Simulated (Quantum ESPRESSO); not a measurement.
# LaSb (Fm-3m) in Quantum ESPRESSO: settings compared

The runs below take LaSb through band structure, single point, equation of state, with PBEsol, LDA.

Program: Quantum ESPRESSO 7.5. These are calculated values, not measurements. Logs are shortened: lines on timing, memory, paths and dates and some standing lists are left out, and cuts for length are marked.

**1. The structure**

It takes space group Fm-3m (No. 225, cubic). The conventional cell has a = 6.490 Å, b = 6.490 Å, c = 6.490 Å, α = 90.00°, β = 90.00°, γ = 90.00°. Around La (site symmetry m-3m) lie 6 Sb at 3.25 Å. Around Sb (site symmetry m-3m) lie 6 La at 3.25 Å.

**2. Band structure, PBEsol**

pw.in

```
&CONTROL
  calculation = 'scf'
  prefix = 'pwscf'
  outdir = './tmp'
  pseudo_dir = './pseudo'
  tprnfor = .true.
  tstress = .true.
  disk_io = 'low'
/
&SYSTEM
  ibrav = 0
  nat = 2
  ntyp = 2
  ecutwfc = 45
  ecutrho = 360
  nbnd = 20
  occupations = 'smearing'
  smearing = 'fd'
  degauss = 0.00367493
/
&ELECTRONS
  conv_thr = 4d-10
  electron_maxstep = 120
  mixing_beta = 0.5
/
ATOMIC_SPECIES
La   138.9055 la_pbesol_v1.uspp.F.UPF
Sb   121.7600 sb_pbesol_v1.4.uspp.F.UPF
CELL_PARAMETERS angstrom
   0.0000000000    3.2450000000    3.2450000000
   3.2450000000    0.0000000000    3.2450000000
   3.2450000000    3.2450000000    0.0000000000
ATOMIC_POSITIONS crystal
La     0.0000000000    0.0000000000    0.0000000000
Sb     0.5000000000    0.5000000000    0.5000000000
K_POINTS automatic
7 7 7 0 0 0
```

bands.in

```
&CONTROL
  calculation = 'bands'
  prefix = 'pwscf'
  outdir = './tmp'
  pseudo_dir = './pseudo'
  disk_io = 'low'
  verbosity = 'high'
/
&SYSTEM
  ibrav = 0
  nat = 2
  ntyp = 2
  ecutwfc = 45
  ecutrho = 360
  nbnd = 20
  occupations = 'smearing'
  smearing = 'fd'
  degauss = 0.00367493
/
&ELECTRONS
  conv_thr = 1d-08
  electron_maxstep = 120
  mixing_beta = 0.5
  diago_full_acc = .true.
  startingwfc = 'random'
/
ATOMIC_SPECIES
La   138.9055 la_pbesol_v1.uspp.F.UPF
Sb   121.7600 sb_pbesol_v1.4.uspp.F.UPF
CELL_PARAMETERS angstrom
   0.0000000000    3.2450000000    3.2450000000
   3.2450000000    0.0000000000    3.2450000000
   3.2450000000    3.2450000000    0.0000000000
ATOMIC_POSITIONS crystal
La     0.0000000000    0.0000000000    0.0000000000
Sb     0.5000000000    0.5000000000    0.5000000000
K_POINTS crystal
60
 0.0000000000  0.0000000000  0.0000000000 1
 0.0625000000  0.0000000000  0.0625000000 1
 0.1250000000  0.0000000000  0.1250000000 1
 0.1875000000  0.0000000000  0.1875000000 1
 0.2500000000  0.0000000000  0.2500000000 1
 0.3125000000  0.0000000000  0.3125000000 1
 0.3750000000  0.0000000000  0.3750000000 1
 0.4375000000  0.0000000000  0.4375000000 1
 0.5000000000  0.0000000000  0.5000000000 1
 0.5000000000  0.0625000000  0.5625000000 1
 0.5000000000  0.1250000000  0.6250000000 1
 0.5000000000  0.1875000000  0.6875000000 1
 0.5000000000  0.2500000000  0.7500000000 1
 0.4375000000  0.3125000000  0.7500000000 1
 0.3750000000  0.3750000000  0.7500000000 1
 0.3375000000  0.3375000000  0.6750000000 1
 0.3000000000  0.3000000000  0.6000000000 1
 0.2625000000  0.2625000000  0.5250000000 1
 0.2250000000  0.2250000000  0.4500000000 1
 0.1875000000  0.1875000000  0.3750000000 1
 0.1500000000  0.1500000000  0.3000000000 1
 0.1125000000  0.1125000000  0.2250000000 1
 0.0750000000  0.0750000000  0.1500000000 1
 0.0375000000  0.0375000000  0.0750000000 1
 0.0000000000  0.0000000000  0.0000000000 1
 0.0625000000  0.0625000000  0.0625000000 1
 0.1250000000  0.1250000000  0.1250000000 1
 0.1875000000  0.1875000000  0.1875000000 1
 0.2500000000  0.2500000000  0.2500000000 1
 0.3125000000  0.3125000000  0.3125000000 1
 0.3750000000  0.3750000000  0.3750000000 1
 0.4375000000  0.4375000000  0.4375000000 1
 0.5000000000  0.5000000000  0.5000000000 1
 0.5250000000  0.4500000000  0.5250000000 1
 0.5500000000  0.4000000000  0.5500000000 1
 0.5750000000  0.3500000000  0.5750000000 1
 0.6000000000  0.3000000000  0.6000000000 1
 0.6250000000  0.2500000000  0.6250000000 1
 0.5833333333  0.2500000000  0.6666666667 1
 0.5416666667  0.2500000000  0.7083333333 1
 0.5000000000  0.2500000000  0.7500000000 1
 0.5000000000  0.2857142857  0.7142857143 1
 0.5000000000  0.3214285714  0.6785714286 1
 0.5000000000  0.3571428571  0.6428571429 1
 0.5000000000  0.3928571429  0.6071428571 1
 0.5000000000  0.4285714286  0.5714285714 1
 0.5000000000  0.4642857143  0.5357142857 1
 0.5000000000  0.5000000000  0.5000000000 1
 0.4821428571  0.4821428571  0.5357142857 1
 0.4642857143  0.4642857143  0.5714285714 1
 0.4464285714  0.4464285714  0.6071428571 1
 0.4285714286  0.4285714286  0.6428571429 1
 0.4107142857  0.4107142857  0.6785714286 1
 0.3928571429  0.3928571429  0.7142857143 1
 0.3750000000  0.3750000000  0.7500000000 1
 0.6250000000  0.2500000000  0.6250000000 1
 0.5937500000  0.1875000000  0.5937500000 1
 0.5625000000  0.1250000000  0.5625000000 1
 0.5312500000  0.0625000000  0.5312500000 1
 0.5000000000  0.0000000000  0.5000000000 1
```

Potentials or basis: GBRV 1.5 PBEsol.

Launch:

```bash
OMP_NUM_THREADS=1 mpirun -n 2 pw.x -nk 2 -in pw.in > pw.out
OMP_NUM_THREADS=1 mpirun -n 2 pw.x -nk 2 -in bands.in > bands.out
```

pw.out:

```text
This program is part of the open-source Quantum ESPRESSO suite
     for quantum simulation of materials; please cite
[... 13 lines left out ...]
     --------------------
     sticks:   dense  smooth     PW     G-vecs:    dense   smooth      PW
     Sum        1879     931    283                53377    18883    3119

     Using Slab Decomposition

     bravais-lattice index     =            0
     lattice parameter (alat)  =       8.6722  a.u.
     unit-cell volume          =     461.1802 (a.u.)^3
     number of atoms/cell      =            2
     number of atomic types    =            2
     number of electrons       =        26.00
     number of Kohn-Sham states=           20
     kinetic-energy cutoff     =      45.0000  Ry
     charge density cutoff     =     360.0000  Ry
     scf convergence threshold =      4.0E-10
     mixing beta               =       0.5000
     number of iterations used =            8  plain     mixing
     Exchange-correlation= SLA  PW   PSX  PSC
                           (   1   4  10   8   0   0   0)

     celldm(1)=   8.672186  celldm(2)=   0.000000  celldm(3)=   0.000000
     celldm(4)=   0.000000  celldm(5)=   0.000000  celldm(6)=   0.000000

     crystal axes: (cart. coord. in units of alat)
               a(1) = (   0.000000   0.707107   0.707107 )
               a(2) = (   0.707107   0.000000   0.707107 )
               a(3) = (   0.707107   0.707107   0.000000 )

     reciprocal axes: (cart. coord. in units 2 pi/alat)
               b(1) = ( -0.707107  0.707107  0.707107 )
               b(2) = (  0.707107 -0.707107  0.707107 )
               b(3) = (  0.707107  0.707107 -0.707107 )

     PseudoPot. # 1 for La read from file:
     la_pbesol_v1.uspp.F.UPF
     Pseudo is Ultrasoft + core correction, Zval = 11.0
     Generated by new atomic code, or converted to UPF format
     Using radial grid of  995 points,  8 beta functions with:
                l(1) =   0
                l(2) =   0
                l(3) =   1
                l(4) =   1
                l(5) =   2
                l(6) =   2
                l(7) =   3
                l(8) =   3
     Q(r) pseudized with  8 coefficients,  rinner =    1.700   1.700   1.700
                                                       1.700   1.700   1.700
                                                       1.700

     PseudoPot. # 2 for Sb read from file:
     sb_pbesol_v1.4.uspp.F.UPF
     Pseudo is Ultrasoft + core correction, Zval = 15.0
     Generated by new atomic code, or converted to UPF format
     Using radial grid of  891 points,  6 beta functions with:
                l(1) =   0
                l(2) =   0
                l(3) =   1
                l(4) =   1
                l(5) =   2
                l(6) =   2
     Q(r) pseudized with  8 coefficients,  rinner =    1.350   1.350   1.350
                                                       1.350   1.350

     atomic species   valence    mass     pseudopotential
     La               11.00   138.90550     La( 1.00)
     Sb               15.00   121.76000     Sb( 1.00)

     48 Sym. Ops., with inversion, found

   Cartesian axes

     site n.     atom                  positions (alat units)
         1        La     tau(   1) = (   0.0000000   0.0000000   0.0000000  )
         2        Sb     tau(   2) = (   0.7071068   0.7071068   0.7071068  )

     number of k points=    20  Fermi-Dirac smearing, width (Ry)=  0.0037
                       cart. coord. in units 2pi/alat
        k(    1) = (   0.0000000   0.0000000   0.0000000), wk =   0.0058309
        k(    2) = (   0.1010153   0.1010153  -0.1010153), wk =   0.0466472
        k(    3) = (   0.2020305   0.2020305  -0.2020305), wk =   0.0466472
        k(    4) = (   0.3030458   0.3030458  -0.3030458), wk =   0.0466472
        k(    5) = (   0.2020305  -0.0000000   0.0000000), wk =   0.0349854
        k(    6) = (   0.3030458   0.1010153  -0.1010153), wk =   0.1399417
[... 12 lines left out ...]
        k(   19) = (  -0.1010153  -0.5050763   0.7071068), wk =   0.1399417
        k(   20) = (  -0.0000000  -0.4040610   0.6060915), wk =   0.1399417

     Dense  grid:    53377 G-vectors     FFT dimensions: (  54,  54,  54)

     Smooth grid:    18883 G-vectors     FFT dimensions: (  40,  40,  40)

     Check: negative core charge=   -0.000002

     Initial potential from superposition of free atoms

     starting charge      24.9706, renormalised to      26.0000

     negative rho (up, down):  7.974E-02 0.000E+00
     Starting wfcs are   29 randomized atomic wfcs

     Self-consistent Calculation

     iteration #  1     ecut=    45.00 Ry     beta= 0.50
     Davidson diagonalization with overlap
     ethr =  1.00E-02,  avg # of iterations =  2.1

     negative rho (up, down):  6.778E-02 0.000E+00

     total energy              =    -286.88169688 Ry
     estimated scf accuracy    <       0.43273368 Ry

     iteration #  2     ecut=    45.00 Ry     beta= 0.50
     Davidson diagonalization with overlap
     ethr =  1.66E-03,  avg # of iterations =  2.0

     negative rho (up, down):  6.276E-02 0.000E+00

     total energy              =    -286.97165259 Ry
     estimated scf accuracy    <       0.02551426 Ry
[... 64 lines left out ...]
     iteration # 10     ecut=    45.00 Ry     beta= 0.50
     Davidson diagonalization with overlap
     ethr =  4.55E-12,  avg # of iterations =  4.4

     negative rho (up, down):  5.682E-02 0.000E+00

     total energy              =    -286.97494498 Ry
     estimated scf accuracy    <          1.4E-09 Ry

     iteration # 11     ecut=    45.00 Ry     beta= 0.50
     Davidson diagonalization with overlap
     ethr =  4.55E-12,  avg # of iterations =  3.3

     negative rho (up, down):  5.681E-02 0.000E+00

     End of self-consistent calculation

          k = 0.0000 0.0000 0.0000 (  2397 PWs)   bands (ev):

   -22.8643 -17.9153 -17.9153 -17.8870 -17.8870 -17.8870  -6.4264  -6.4264
    -6.4264   0.7276   9.9445   9.9445   9.9445  10.9589  10.9589  10.9589
    11.6804  11.6804  11.8107  12.2130

          k = 0.1010 0.1010-0.1010 (  2340 PWs)   bands (ev):

   -22.8609 -17.9156 -17.9156 -17.8868 -17.8866 -17.8866  -6.4954  -6.4274
    -6.4274   0.9432   8.9435   9.3313   9.3313  11.0643  11.1974  11.1974
    11.9554  11.9555  11.9768  12.2254

          k = 0.2020 0.2020-0.2020 (  2358 PWs)   bands (ev):

   -22.8532 -17.9165 -17.9165 -17.8866 -17.8859 -17.8859  -6.6424  -6.4295
    -6.4295   1.4706   7.5236   8.5495   8.5495  11.2419  11.6526  11.6526
    12.0834  12.0834  12.1311  12.2201

          k = 0.3030 0.3030-0.3030 (  2355 PWs)   bands (ev):

   -22.8470 -17.9172 -17.9172 -17.8864 -17.8854 -17.8854  -6.7536  -6.4311
    -6.4311   1.9681   6.5811   8.1144   8.1144  11.5774  11.8993  11.8993
    12.1150  12.1150  12.1819  12.2240

          k = 0.2020-0.0000 0.0000 (  2337 PWs)   bands (ev):

   -22.8599 -17.9160 -17.9149 -17.8871 -17.8863 -17.8863  -6.4832  -6.4447
    -6.4447   0.9878   8.4471   9.5835   9.5835  10.5034  11.5428  11.5428
    11.7649  11.9854  11.9898  12.2508

          k = 0.3030 0.1010-0.1010 (  2339 PWs)   bands (ev):

   -22.8540 -17.9159 -17.9152 -17.8870 -17.8858 -17.8857  -6.5910  -6.4572
    -6.4464   1.3351   7.6463   8.8415   9.0647  10.6314  11.7584  11.8131
    11.9897  12.0625  12.1084  12.2328

          k = 0.4041 0.2020-0.2020 (  2354 PWs)   bands (ev):

   -22.8476 -17.9161 -17.9156 -17.8865 -17.8854 -17.8851  -6.7052  -6.4585
    -6.4555   1.7592   6.9898   8.2117   8.4595  11.1337  11.8819  11.9380
    12.0801  12.0941  12.1699  12.2163

          k =-0.2020-0.4041 0.4041 (  2353 PWs)   bands (ev):

   -22.8455 -17.9170 -17.9152 -17.8861 -17.8854 -17.8851  -6.7387  -6.4774
    -6.4409   1.9308   6.7193   8.1548   8.1601  11.6182  11.8445  11.8936
    12.0877  12.1124  12.1824  12.2074

          k =-0.1010-0.3030 0.3030 (  2357 PWs)   bands (ev):

   -22.8493 -17.9172 -17.9150 -17.8863 -17.8856 -17.8856  -6.6732  -6.4850
    -6.4244   1.6783   7.1135   8.2399   8.5340  11.4373  11.6388  11.9135
    12.0355  12.1156  12.1577  12.2065

          k =-0.0000-0.2020 0.2020 (  2347 PWs)   bands (ev):

   -22.8562 -17.9166 -17.9152 -17.8867 -17.8863 -17.8860  -6.5633  -6.4648
    -6.4183   1.2353   8.0166   8.6918   9.1016  11.2562  11.2656  11.7395
    11.9184  12.0818  12.0851  12.2145

          k = 0.4041-0.0000 0.0000 (  2365 PWs)   bands (ev):

   -22.8511 -17.9144 -17.9139 -17.8875 -17.8851 -17.8851  -6.5923  -6.4865
    -6.4865   1.3461   7.5177   9.3709   9.3709   9.8519  11.9164  11.9682
    11.9682  12.0189  12.1276  12.3933

          k = 0.5051 0.1010-0.1010 (  2356 PWs)   bands (ev):

   -22.8468 -17.9147 -17.9117 -17.8874 -17.8846 -17.8845  -6.6520  -6.5122
    -6.4954   1.4817   7.5751   8.6799   9.0490  10.2565  11.9706  11.9886
    12.0469  12.0534  12.1641  12.2611

          k =-0.1010-0.5051 0.5051 (  2354 PWs)   bands (ev):

   -22.8442 -17.9158 -17.9112 -17.8866 -17.8849 -17.8845  -6.6697  -6.5617
    -6.4774   1.6697   7.4669   8.2177   8.5492  10.9870  11.9157  11.9292
    12.0562  12.0898  12.1780  12.2075

          k = 0.0000-0.4041 0.4041 (  2333 PWs)   bands (ev):

   -22.8453 -17.9169 -17.9126 -17.8858 -17.8856 -17.8849  -6.6642  -6.5654
    -6.4458   1.7741   7.0863   8.2429   8.3471  11.7178  11.7643  11.7907
    12.0162  12.1120  12.1742  12.1930

          k = 0.6061-0.0000 0.0000 (  2349 PWs)   bands (ev):

   -22.8452 -17.9139 -17.9083 -17.8878 -17.8840 -17.8840  -6.6646  -6.5205
    -6.5205   1.3292   8.0047   9.4188   9.4188   9.4660  11.9874  12.0186
    12.0625  12.0625  12.1727  12.5266

          k =-0.0000-0.6061 0.6061 (  2356 PWs)   bands (ev):

   -22.8441 -17.9145 -17.9081 -17.8875 -17.8841 -17.8840  -6.6595  -6.5563
    -6.5126   1.4063   8.1886   8.5521   9.1163  10.1335  11.9766  11.9982
    12.0636  12.0764  12.1772  12.2761

          k = 0.4041 0.2020 0.0000 (  2359 PWs)   bands (ev):

   -22.8490 -17.9160 -17.9138 -17.8869 -17.8853 -17.8851  -6.6399  -6.5107
    -6.4507   1.5593   7.3222   8.5236   8.7301  10.8600  11.9002  11.9391
    11.9828  12.0915  12.1526  12.2177

          k =-0.2020-0.4041 0.6061 (  2352 PWs)   bands (ev):

   -22.8450 -17.9163 -17.9124 -17.8862 -17.8855 -17.8846  -6.6825  -6.5344
    -6.4684   1.7389   7.2044   8.2417   8.4050  11.3314  11.7905  11.9627
    12.0437  12.1043  12.1761  12.1960

          k =-0.1010-0.5051 0.7071 (  2351 PWs)   bands (ev):

   -22.8443 -17.9151 -17.9094 -17.8871 -17.8847 -17.8840  -6.6507  -6.5479
    -6.5175   1.5072   7.9021   8.5396   8.6127  10.6757  11.9062  12.0165
    12.0463  12.0825  12.1748  12.2254

          k =-0.0000-0.4041 0.6061 (  2335 PWs)   bands (ev):

   -22.8435 -17.9159 -17.9096 -17.8862 -17.8854 -17.8840  -6.6123  -6.6097
    -6.5069   1.6238   7.7353   8.2541   8.4360  11.2694  11.7005  12.0126
    12.0421  12.0955  12.1770  12.1887

     the Fermi energy is     9.6446 ev

!    total energy              =    -286.97494498 Ry
     estimated scf accuracy    <          1.1E-11 Ry
     smearing contrib. (-TS)   =      -0.00019280 Ry
     internal energy E=F+TS    =    -286.97475218 Ry

     The total energy is F=E-TS. E is the sum of the following terms:
     one-electron contribution =     -97.67486357 Ry
     hartree contribution      =      61.84583212 Ry
     xc contribution           =     -92.47620418 Ry
     ewald contribution        =    -158.66951655 Ry

     convergence has been achieved in  11 iterations

     negative rho (up, down):  5.681E-02 0.000E+00

     Forces acting on atoms (cartesian axes, Ry/au):

     atom    1 type  1   force =     0.00000000   -0.00000000    0.00000000
     atom    2 type  2   force =    -0.00000000    0.00000000   -0.00000000

     Total force =     0.000000     Total SCF correction =     0.000000

     Computing stress (Cartesian axis) and pressure

     negative rho (up, down):  5.681E-02 0.000E+00
          total   stress  (Ry/bohr**3)                   (kbar)     P=      -10.36
  -0.00007042   0.00000000  -0.00000000          -10.36        0.00       -0.00
   0.00000000  -0.00007042   0.00000000            0.00      -10.36        0.00
  -0.00000000   0.00000000  -0.00007042           -0.00        0.00      -10.36

=------------------------------------------------------------------------------=
   JOB DONE.
=------------------------------------------------------------------------------=
```

Wall time 41 s (2 MPI ranks of Intel Xeon 6975P-C (Granite Rapids), shared host); peak memory 0.64 GiB.

Results:

```
Free energy            : -3904.4930 eV
Pressure               : -1.0 GPa
Band gap on the k mesh : none (metal or under the smearing width)
```

Levels at the corners of the path, in eV from the Fermi level:
| point | band 9 | band 10 | band 11 | band 12 | band 13 | band 14 | band 15 | band 16 | band 17 | band 18 |
| --- | --- | --- | --- | --- | --- | --- | --- | --- | --- | --- |
| Γ | -16.07 | -8.92 | 0.30 | 0.30 | 0.30 | 1.31 | 1.31 | 1.31 | 2.04 | 2.04 |
| X | -16.17 | -8.34 | -1.46 | -0.23 | -0.21 | -0.21 | 2.35 | 2.37 | 2.43 | 2.43 |
| W | -16.18 | -8.05 | -1.71 | -1.34 | -1.34 | 1.86 | 1.86 | 2.40 | 2.40 | 2.45 |
| K | -16.13 | -8.07 | -1.80 | -1.44 | -0.94 | 1.09 | 2.29 | 2.30 | 2.41 | 2.44 |
| Γ | -16.07 | -8.92 | 0.30 | 0.30 | 0.30 | 1.31 | 1.31 | 1.31 | 2.04 | 2.04 |
| L | -16.08 | -7.59 | -3.20 | -1.59 | -1.59 | 2.00 | 2.28 | 2.28 | 2.47 | 2.47 |
| U | -16.13 | -8.07 | -1.80 | -1.44 | -0.94 | 1.09 | 2.29 | 2.30 | 2.41 | 2.44 |
| W | -16.18 | -8.05 | -1.71 | -1.34 | -1.34 | 1.86 | 1.86 | 2.40 | 2.40 | 2.45 |
| L | -16.08 | -7.59 | -3.20 | -1.59 | -1.59 | 2.00 | 2.28 | 2.28 | 2.47 | 2.47 |
| K | -16.13 | -8.07 | -1.80 | -1.44 | -0.94 | 1.09 | 2.29 | 2.30 | 2.41 | 2.44 |
| U | -16.13 | -8.07 | -1.80 | -1.44 | -0.94 | 1.09 | 2.29 | 2.30 | 2.41 | 2.44 |
| X | -16.17 | -8.34 | -1.46 | -0.23 | -0.21 | -0.21 | 2.35 | 2.37 | 2.43 | 2.43 |

Caveat: some levels on the path didn't converge; spin-orbit coupling is left out, which moves the levels of the heavy elements.

(Continued in part 2 of 2.)
